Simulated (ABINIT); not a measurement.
The system is K2Se.

```
CELL_PARAMETERS angstrom
0.00000 3.83800 3.83800
3.83800 0.00000 3.83800
3.83800 3.83800 0.00000
ATOMIC_POSITIONS crystal
Se 0.00000 0.00000 0.00000
K 0.75000 0.75000 0.75000
K 0.25000 0.25000 0.25000
```

| Quantity | Value |
| --- | --- |
| Program | ABINIT 10.8.3 (patched build) |
| Task | single point |
| Functional | PBE |
| Potentials or basis | JTH PAW PBE v2.0 |
| Cutoff | 435 eV |
| k mesh | 6 × 6 × 6 |
| Occupations | fermi-dirac, width 0.05 eV |
| Spin | no spin polarisation |

On this cell: pressure 0.4 GPa; largest force zero by symmetry; band gap on the k mesh 2.16 eV, indirect (least direct gap 2.29 eV).

The same run follows on a disturbed copy (atoms moved at random, drawn with an rms of 0.05 Å):

```xyz
3
Lattice="0.0000 3.8380 3.8380 3.8380 0.0000 3.8380 3.8380 3.8380 0.0000" Properties=species:S:1:pos:R:3 pbc="T T T"
Se    0.0046    0.0290   -0.0228
K     5.7748    5.7826    5.7601
K     1.9341    1.8823    1.9528
```

Task: What changes?

Result: The energy moves by +2.0 meV/atom; pressure 0.5 GPa; largest force 0.133 eV/Å; band gap on the k mesh 2.15 eV, indirect (least direct gap 2.28 eV).

Forces on the atoms (eV/Å):
```
Se   0.036 -0.076  0.091
K   -0.015 -0.029 -0.012
K   -0.021  0.105 -0.079
```

Stress tensor (GPa, compression positive):
```
 0.47 -0.07  0.14
-0.07  0.47 -0.01
 0.14 -0.01  0.46
```

A k mesh can miss the band edges.

Timing: of two timed runs behind this (PBE single point; inputs of 3 atoms), the shorter took 28 s of wall time and the longer 7.6 min, on one thread of Arm Neoverse V1. Launch command: `abinit run.abi > log 2>&1`. The hosts were shared with other jobs, which can slow a run.
